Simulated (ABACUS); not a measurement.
LaSe under changes of volume

One of the cells (27.818 Å³/atom); the others are scaled copies at fixed shape and fractional positions:

```
La Se
1.0
     0.00000    3.03000    3.03000
     3.03000    0.00000    3.03000
     3.03000    3.03000    0.00000
La Se
1 1
Direct
  0.00000 0.00000 0.00000
  0.50000 0.50000 0.50000
```

| Quantity | Value |
| --- | --- |
| Program | ABACUS 3.10.1 |
| Functional | PBE |
| Potentials or basis | PseudoDojo NC SR 0.4.1 PBE standard |
| Cutoff | 1510 eV |
| Density cutoff | 6041 eV |
| Basis | DZP LCAO (the cutoffs set its grid) |
| k mesh | 8 × 8 × 8 |
| Occupations | fermi-dirac, width 0.05 eV |
| Spin | no spin polarisation |

| volume (Å³/atom) | energy over the lowest point (meV/atom) | pressure (GPa) |
| --- | --- | --- |
| 26.149 | 59.80 | 8.1 |
| 26.705 | 35.42 | 6.0 |
| 27.262 | 17.81 | 4.1 |
| 27.818 | 6.37 | 2.4 |
| 28.374 | ? | ? |
| 28.931 | 0.00 | -0.4 |
| 29.487 | 3.61 | -1.7 |

Task: What does the run at 28.374 Å³/atom give?

Result: Energy over the lowest point 0.66 meV/atom; pressure 0.9 GPa.

Worked out: A Birch-Murnaghan fit of order 3 (a polynomial in V^(-2/3)) to the other rows has its minimum at 28.74 Å³/atom with B0 = V·E''(V) = 69 GPa and B' = 4.5. It gives 0.69 meV/atom at 28.374 Å³/atom, against the run's 0.66, and -dE/dV = 0.9 GPa, against 0.9.

Energies are extrapolated to zero smearing.

Caveats: the atomic orbitals were generated for these runs and aren't a published set; the basis of atomic orbitals isn't converged, which shifts pressures, moduli and gaps.

Run times: 7 timed runs behind this (PBE equation of state; inputs of 2 atoms) took 6.3 to 7.3 s of wall time each (median 7 s), on 4 MPI ranks of AMD EPYC 7B13 (Zen 3). Launch command: `OMP_NUM_THREADS=1 mpirun -np 4 abacus > log`. The hosts were shared with other jobs.
